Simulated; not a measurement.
# AlN with Ni replacing Al: field gradients at two levels of theory

Cell: a supercell of AlN (wurtzite type, P6_3mc) built from a COD entry, with the ions relaxed around the defect (PBE).

```yaml
crystal:
  lattice:
    - [9.33900, 0.00000, 0.00000]
    - [-3.11300, 5.39187, 0.00000]
    - [0.00000, 0.00000, 9.96200]
  atoms:
    - { symbol: Ni, position: [0.10893, 0.33960, 0.99852] }
    - { symbol: Al, position: [0.11142, 0.33385, 0.49792] }
    - { symbol: Al, position: [0.11271, 0.83700, 0.99950] }
    - { symbol: Al, position: [0.11179, 0.83375, 0.49948] }
    - { symbol: Al, position: [0.44145, 0.33181, 0.99951] }
    - { symbol: Al, position: [0.44455, 0.33298, 0.49979] }
    - { symbol: Al, position: [0.44602, 0.83605, 0.99930] }
    - { symbol: Al, position: [0.44519, 0.83401, 0.49964] }
    - { symbol: Al, position: [0.77907, 0.33229, 0.99965] }
    - { symbol: Al, position: [0.77807, 0.33313, 0.49973] }
    - { symbol: Al, position: [0.77741, 0.83108, 0.99965] }
    - { symbol: Al, position: [0.77789, 0.83243, 0.49944] }
    - { symbol: Al, position: [0.22165, 0.16755, 0.24859] }
    - { symbol: Al, position: [0.22180, 0.16687, 0.75127] }
    - { symbol: Al, position: [0.22266, 0.66627, 0.24833] }
    - { symbol: Al, position: [0.22326, 0.66841, 0.75132] }
    - { symbol: Al, position: [0.55615, 0.16746, 0.24906] }
    - { symbol: Al, position: [0.55601, 0.16723, 0.75149] }
    - { symbol: Al, position: [0.55529, 0.66602, 0.24914] }
    - { symbol: Al, position: [0.55604, 0.66643, 0.75076] }
    - { symbol: Al, position: [0.88985, 0.16618, 0.24864] }
    - { symbol: Al, position: [0.88865, 0.16513, 0.75090] }
    - { symbol: Al, position: [0.88994, 0.66671, 0.24908] }
    - { symbol: Al, position: [0.88961, 0.66618, 0.75018] }
    - { symbol: N, position: [0.11115, 0.33386, 0.20116] }
    - { symbol: N, position: [0.11117, 0.33432, 0.68948] }
    - { symbol: N, position: [0.11158, 0.83386, 0.19133] }
    - { symbol: N, position: [0.11070, 0.83313, 0.68915] }
    - { symbol: N, position: [0.44462, 0.33311, 0.19127] }
    - { symbol: N, position: [0.44501, 0.33357, 0.68991] }
    - { symbol: N, position: [0.44603, 0.83496, 0.19113] }
    - { symbol: N, position: [0.44632, 0.83447, 0.68980] }
    - { symbol: N, position: [0.77819, 0.33335, 0.19128] }
    - { symbol: N, position: [0.77788, 0.33340, 0.68981] }
    - { symbol: N, position: [0.77730, 0.83122, 0.19131] }
    - { symbol: N, position: [0.77784, 0.83113, 0.68944] }
    - { symbol: N, position: [0.22313, 0.16633, 0.44104] }
    - { symbol: N, position: [0.22555, 0.16158, 0.93828] }
    - { symbol: N, position: [0.22369, 0.66902, 0.44090] }
    - { symbol: N, position: [0.23188, 0.68989, 0.93806] }
    - { symbol: N, position: [0.55616, 0.16729, 0.44021] }
    - { symbol: N, position: [0.55797, 0.17178, 0.94164] }
    - { symbol: N, position: [0.55563, 0.66623, 0.44023] }
    - { symbol: N, position: [0.55443, 0.66397, 0.94107] }
    - { symbol: N, position: [0.88764, 0.16504, 0.44109] }
    - { symbol: N, position: [0.87371, 0.15119, 0.93768] }
    - { symbol: N, position: [0.88931, 0.66628, 0.44007] }
    - { symbol: N, position: [0.88939, 0.66547, 0.94075] }
```

Atom numbers follow the list; atoms alike are taken as one site, whose name carries the number of the first.

First run. Method: Kohn–Sham DFT, PBE, plane waves and PAW, scalar-relativistic, collinear spin, 420 eV cutoff, Γ-centred 3×4×2 k-points, Fermi–Dirac smearing 0.01 eV, cell charge -1. Start moments as typed (μB): 2 on each Ni, none on the rest.

```json
{"site": "Ni", "atom": "1", "V_zz (10²¹ V/m²)": "9.71", "η": "0.20", "m (μB)": "1.33"}
{"site": "Al2", "atom": "2", "V_zz (10²¹ V/m²)": "0.59", "η": "0.08", "m (μB)": "0.00"}
{"site": "Al3", "atom": "3", "V_zz (10²¹ V/m²)": "1.19", "η": "0.44", "m (μB)": "0.00"}
{"site": "Al9", "atom": "9", "V_zz (10²¹ V/m²)": "-1.03", "η": "0.99", "m (μB)": "0.00"}
{"site": "Al11", "atom": "11", "V_zz (10²¹ V/m²)": "-1.28", "η": "0.61", "m (μB)": "0.00"}
{"site": "Al13", "atom": "13", "V_zz (10²¹ V/m²)": "1.29", "η": "0.99", "m (μB)": "0.00"}
{"site": "N25", "atom": "25", "V_zz (10²¹ V/m²)": "1.76", "η": "0.11", "m (μB)": "0.08"}
{"site": "N37", "atom": "37", "V_zz (10²¹ V/m²)": "-0.25", "η": "0.12", "m (μB)": "0.00"}
{"site": "N38", "atom": "38", "V_zz (10²¹ V/m²)": "1.79", "η": "0.52", "m (μB)": "0.10"}
{"site": "N39", "atom": "39", "V_zz (10²¹ V/m²)": "-0.26", "η": "0.30", "m (μB)": "0.00"}
{"site": "N40", "atom": "40", "V_zz (10²¹ V/m²)": "0.80", "η": "0.72", "m (μB)": "0.07"}
{"site": "N42", "atom": "42", "V_zz (10²¹ V/m²)": "-0.58", "η": "0.61", "m (μB)": "0.01"}
{"site": "N46", "atom": "46", "V_zz (10²¹ V/m²)": "0.95", "η": "0.69", "m (μB)": "0.06"}
{"site": "N48", "atom": "48", "V_zz (10²¹ V/m²)": "-0.23", "η": "0.96", "m (μB)": "0.00"}
```

Second run. The same atoms and settings, except that the functional is r2SCAN and the cutoff is 500 eV.

Q: What does the second run give?

A: 

```json
{"site": "Ni", "atom": "1", "V_zz": "7.54", "η": "0.11", "change of V_zz": "-2.17", "m (μB)": "1.49"}
{"site": "Al2", "atom": "2", "V_zz": "0.62", "η": "0.07", "change of V_zz": "+0.03", "m (μB)": "0.00"}
{"site": "Al3", "atom": "3", "V_zz": "1.22", "η": "0.38", "change of V_zz": "+0.03", "m (μB)": "0.00"}
{"site": "Al9", "atom": "9", "V_zz": "1.03", "η": "0.99", "change of V_zz": "–", "m (μB)": "0.00"}
{"site": "Al11", "atom": "11", "V_zz": "-1.24", "η": "0.64", "change of V_zz": "+0.04", "m (μB)": "0.00"}
{"site": "Al13", "atom": "13", "V_zz": "-1.31", "η": "0.97", "change of V_zz": "–", "m (μB)": "0.00"}
{"site": "N25", "atom": "25", "V_zz": "1.26", "η": "0.09", "change of V_zz": "-0.50", "m (μB)": "0.06"}
{"site": "N37", "atom": "37", "V_zz": "-0.31", "η": "0.10", "change of V_zz": "-0.06", "m (μB)": "0.00"}
{"site": "N38", "atom": "38", "V_zz": "1.30", "η": "0.63", "change of V_zz": "-0.49", "m (μB)": "0.07"}
{"site": "N39", "atom": "39", "V_zz": "-0.31", "η": "0.26", "change of V_zz": "-0.05", "m (μB)": "0.00"}
{"site": "N40", "atom": "40", "V_zz": "0.66", "η": "0.80", "change of V_zz": "-0.14", "m (μB)": "0.05"}
{"site": "N42", "atom": "42", "V_zz": "-0.62", "η": "0.60", "change of V_zz": "-0.04", "m (μB)": "0.00"}
{"site": "N46", "atom": "46", "V_zz": "0.62", "η": "0.94", "change of V_zz": "-0.33", "m (μB)": "0.04"}
{"site": "N48", "atom": "48", "V_zz": "-0.24", "η": "0.72", "change of V_zz": "-0.01", "m (μB)": "0.00"}
```

The largest change of V_zz along a kept axis is on Ni, from 9.71 to 7.54. In per cent, |V_zz| changes by -22 on Ni, -3 to +6 on Al, -35 to +7 on N (all sites that start above 0.5, bar those whose gradient vanishes or changes sign or whose main axis turns by over 40°). Where |V_zz| stays above 0.1 and the axes keep their order, η moves most on N46, from 0.69 to 0.94. On Al13, Al9 the largest principal value lies along another axis in the second run, so the two V_zz can't be compared directly. The table leaves out 34 of the 48 sites, with |V_zz| up to 1.35; their tensors move by 0.06 at most along any direction. The statements above cover all sites.

The defect repeats with the cell of 48 atoms, so it feels its images: sites between two images don't show the values beside a lone defect, and zeros or small values of η there can come from the images' arrangement. Al and N carry a gradient in the pure host already, so the values there aren't the defect's effect alone. A uniform background compensates the cell's charge.
For the first run: The centre was started off its lattice site, so that it could distort. With these PAW files V_zz is typically within 2 to 3 % of all-electron values, but misses above 10 % occur on Ni. With a gap of 0.3 eV on this mesh, small gradients can still move by 0.1 × 10²¹ V/m² or more as the k-mesh gets denser.
For the second run: The program didn't check the stability of this electronic state in full, so a lower one may lie near. With these PAW files V_zz is typically within 2 to 3 % of all-electron values, but misses above 10 % occur on Al, Ni.

Run times: of two timed runs behind this (inputs of 48 atoms), the shorter needed 3.3 min of wall time and the longer 5.4 min, on 4 threads of Intel Xeon 6975P-C (Granite Rapids). Launch command: `dft run input.yaml --threads 4 --pin off --max-ram 10240MiB --backend cpu --events-out ev --progress --plain --runs-dir out`. The machines were shared, and the program was a development build.
